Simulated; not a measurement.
# VCl3O, one structure, two calculations

Cell: a Materials Project structure (computed, not necessarily an observed phase).

Space group Pnma (No. 62); a = 4.9640, b = 9.3769, c = 11.5330 Å.

```
site  Wyckoff  site symmetry       x       y       z
   V       4c            .m.  0.8576  0.7500  0.5459
 Cl5       4c            .m.  0.7416  0.7500  0.3674
 Cl9       8d              1  0.7769  0.0611  0.1315
   O       4c            .m.  0.1769  0.7500  0.5506
```

One atom of each set is listed.

First run. Level of theory: DFT, PBE, plane waves and PAW, scalar-relativistic, 420 eV cutoff, Γ-centred 5×3×2 k-points, Fermi–Dirac smearing 0.02 eV.

```json
{"site": "V", "V_zz (10²¹ V/m²)": "-4.75", "η": "0.07"}
{"site": "Cl5", "V_zz (10²¹ V/m²)": "9.97", "η": "0.92"}
{"site": "Cl9", "V_zz (10²¹ V/m²)": "-9.85", "η": "1.00"}
{"site": "O", "V_zz (10²¹ V/m²)": "-1.70", "η": "0.04"}
```

Second run. The same atoms and settings, except that the cutoff is 550 eV.

Q: Given the first result, estimate the second.

A: 

```
site   V_zz     η  change of V_zz
   V  -4.77  0.07           -0.02
 Cl5   9.97  0.92            0.00
 Cl9  -9.85  1.00            0.00
   O  -1.70  0.04            0.00
```

No V_zz moves by more than 0.02.

The largest force is 0.6 eV/Å, so the atoms aren't at the calculated equilibrium and relaxing them would move these values.

Of two timed runs behind this (inputs of 20 atoms), the shorter needed 43 s of wall time and the longer 58 s, on one thread of Intel Xeon Platinum 8375C (Ice Lake). Launch command: `dft run input.yaml --threads 1 --pin off --max-ram 2560MiB --backend cpu --events-out ev --progress --plain --runs-dir out`. The hosts were shared, so the times are rough. The program was a development build.
